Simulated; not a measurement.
**SnS: Sn-119 Mössbauer parameters**

Cell: a COD entry.

```cif
data_structure
_symmetry_space_group_name_H-M 'P 1'
_symmetry_Int_Tables_number 1
_cell_length_a 4.1012
_cell_length_b 4.1012
_cell_length_c 4.1012
_cell_angle_alpha 60.000
_cell_angle_beta 60.000
_cell_angle_gamma 60.000
_cell_volume 48.78
loop_
_atom_site_label
_atom_site_type_symbol
_atom_site_fract_x
_atom_site_fract_y
_atom_site_fract_z
_atom_site_occupancy
Sn1 Sn 0.50000 0.50000 0.50000 1
S2 S 0.00000 0.00000 0.00000 1
```

Sites (sets of like atoms) are named by element and the number of their first atom in this list.

The numbers come from a DFT calculation (PBE, plane waves and PAW, scalar-relativistic, 420 eV cutoff, Γ-centred 13×13×13 k-points, Fermi–Dirac smearing 0.02 eV).

Isomer shifts (against SnO₂) follow from the electron density at the nucleus, δ = α(ρ − ρ₀), with α = 0.099 mm s⁻¹ a₀³ and ρ₀ = 183191.44 a₀⁻³ from a line fitted to 8 measured compounds at this level of theory (rms miss 0.12 mm/s). ΔE_Q = ½eQV_zz(1 + η²/3)^½ with Q = -0.132 b for the 23.9 keV state.

Question: Give the isomer shift and quadrupole splitting of each Sn site.

Answer: 

```csv
site,atoms,first shell,ρ − ρ₀ (a₀⁻³),δ (mm/s),ΔE_Q (mm/s),η
Sn,1,6 S at 2.90 Å,38.2,3.77,0.00,–
```

The shift of Sn is typical of Sn(II).

Shifts outside the range of the fitted compounds (-0.5 to 3.2 mm/s for Sn) are extrapolations.

Hardware: 1 thread of Intel Xeon Platinum 8488C (Sapphire Rapids) (x86_64; 16 cores open to the job, memory cap 3.0 GiB, no GPU), a shared host with a load of 0.4 a core. Wall time 4.2 s, CPU time 4.2 s, peak memory 0.46 GiB.
